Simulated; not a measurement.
**YTe: relaxation of cell and atoms**

These are results of DFT, PBE, PAW with the program's default frozen-core files, scalar-relativistic, not measurements.

Command: `dft run input.yaml --threads 1 --pin off --max-ram 2048MiB --backend cpu --events-out ev --progress --plain --runs-dir out` The run took 11 s on 1 thread of Arm Neoverse V2, on a shared host.

```yaml
crystal:
  lattice:
    - [0.0, 3.0092908297, 3.0092908297]
    - [3.0092908297, 0.0, 3.0092908297]
    - [3.0092908297, 3.0092908297, 0.0]
  atoms:
    - { symbol: "Y", position: [0.5, 0.5, 0.5] }
    - { symbol: Te, position: [0.0, 0.0, 0.0] }
kpoints:
  mp_grid: { grid: [9, 9, 9] }
scf:
  occupations: { method: fermi_dirac, width: 0.05 }
hamiltonian:
  xc: pbe
  pseudopotentials: { kind: paw }
output:
  forces: true
  stress: true
  efg: { contact_densities: true }
relax:
  f_tol: 0.005
  max_steps: 80
  cell: {}
```

Spin polarisation is left out, and whether a magnetic state lies lower isn't shown here.

No spin–orbit coupling, which matters for the heavy atoms here.

The geometry is COD entry 1539910, unchecked; take it as a test cell. It is an old determination, and later ones may differ. The listed cell was then made from it by scaling, straining or moving an atom.

The cutoff is 420 eV; energies and pressures of the walk include the program's estimate of the Pulay term.

Each frame lists the cell vectors (Å), then Cartesian positions (Å); symmetry keeps all forces zero. Free energies count from the first step, -10831.2126 eV.

The walk took 6 evaluations in all; steps that aren't listed are left out.

Step 1: E = 0.0 meV, P = 5.37 GPa

```
cell 0.0000 3.0093 3.0093 3.0093 0.0000 3.0093 3.0093 3.0093 0.0000
Y     3.0093    3.0093    3.0093
Te    0.0000    0.0000    0.0000
```

Step 2:

```
cell 0.0000 3.1591 3.1591 3.1591 0.0000 3.1591 3.1591 3.1591 0.0000
Y     3.1591    3.1591    3.1591
Te    0.0000    0.0000    0.0000
```

Step 3: E = -64.1 meV, P = -0.54 GPa

```
cell 0.0000 3.0934 3.0934 3.0934 0.0000 3.0934 3.0934 3.0934 0.0000
Y     3.0934    3.0934    3.0934
Te    0.0000    0.0000    0.0000
```

Problem. Give the energy, pressure of step 2.

Solution. E = -9.2 meV, P = -3.81 GPa
```
Y     3.1591    3.1591    3.1591
Te    0.0000    0.0000    0.0000
```

Problem. How does the relaxation end?

Solution. It converges, with a = 6.168 Å, b = 6.168 Å, c = 6.168 Å, α = 90.00°, β = 90.00°, γ = 90.00° (conventional cell, space group Fm-3m). The last solve (on a basis chosen afresh for the final cell, so its energy is not quite comparable) gives E = -65.4 meV, P = 0.00 GPa:
```
cell 0.0000 3.0842 3.0842 3.0842 0.0000 3.0842 3.0842 3.0842 0.0000
Y     3.0842    3.0842    3.0842
Te    0.0000    0.0000    0.0000
```
